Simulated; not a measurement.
## InTe: equation of state with BLYP

InTe:

```
Te In
1.0
     0.00000    3.08000    3.08000
     3.08000    0.00000    3.08000
     3.08000    3.08000    0.00000
Te In
1 1
Direct
  0.50000 0.50000 0.50000
  0.00000 0.00000 0.00000
```

```json
{"Program": "unnamed code", "Task": "equation of state", "Functional": "BLYP", "Potentials or basis": "built-in PAW", "Cutoff": "420 eV", "Density cutoff": "1680 eV", "k mesh": "8 × 8 × 8", "Occupations": "fermi-dirac, width 0.05 eV", "Spin": "no spin polarisation"}
```

```json
{
 "Equilibrium volume": "outside the volumes run"
}
```

Energy against volume, from the lowest point:
| volume (Å³/atom) | energy (meV/atom) |
| --- | --- |
| 27.465 | 157.18 |
| 28.049 | 118.90 |
| 28.634 | 86.16 |
| 29.218 | 58.35 |
| 29.802 | 35.01 |
| 30.387 | 15.69 |
| 30.971 | 0.00 |

All runs of the series together: 6.8 s on 2 threads of Arm Neoverse V2, with other jobs on the host.

Caveat: the potentials were made for another functional, which shifts forces and pressure. The run has no spin-orbit coupling, so splittings on Te are missing.
